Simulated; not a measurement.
Li₃Pb

```
Li Pb
1.0
     0.00000    3.34350    3.34350
     3.34350    0.00000    3.34350
     3.34350    3.34350    0.00000
Li Pb
3 1
Direct
  0.50000 0.50000 0.50000
  0.25000 0.25000 0.25000
  0.75000 0.75000 0.75000
  0.00000 0.00000 0.00000
```

Atom numbers follow the list: Li1, Li2, Li3, Pb4.

The cell is COD entry 1523128, as deposited and not checked against the literature; nothing was relaxed.

No spin–orbit coupling, which matters for the heavy atoms here.

Methods: DFT, PBE, all-electron LAPW, scalar-relativistic; DFT, PBE, PAW with the program's default frozen-core files, scalar-relativistic.

For LAPW: a Γ-centred 11×11×11 k mesh, Fermi–Dirac smearing of 0.05 eV, basis error target 1 meV/atom, no spin polarisation. PAW takes a cutoff of 420 eV at this cell. The runs share mesh, smearing and spin set-up. Values come from LAPW unless marked.

| Property | Result |
| --- | --- |
| Pressure at this cell | 0.16 GPa |
| Volume per atom | 18.69 Å³ |

(1) Give the computed value. Löwdin charges (with 0.24 e of the cell spilling out of the atomic basis, so their sizes and signs hang on that basis).

(2) Band gap: what does the calculation give?

(3) Give the computed value. Bader charges (from the PAW run).

(4) Predict this quantity. Density of states at the Fermi level (0.2 eV bin).

## Answers

(1) Li1 0.55, Li2 0.57, Pb4 -1.44 e.

(2) none: with an odd electron count and no spin polarisation the bands can't all be full, a metal in this set-up (spin order or a larger cell could open a gap).

(3) Li1 +0.83, Li2 +0.82, Pb4 -2.47 e.

(4) 1.38 states/eV per cell.

Cost: of two timed runs behind this (inputs of 4 atoms), the shorter took 20 s of wall time and the longer 27 s, on one thread of Arm Neoverse V2. Launch command: `dft run input.yaml --threads 1 --pin off --max-ram 4096MiB --backend cpu --events-out ev --progress --plain --runs-dir out`. The hosts were shared, so the times are rough. The program was a development build.
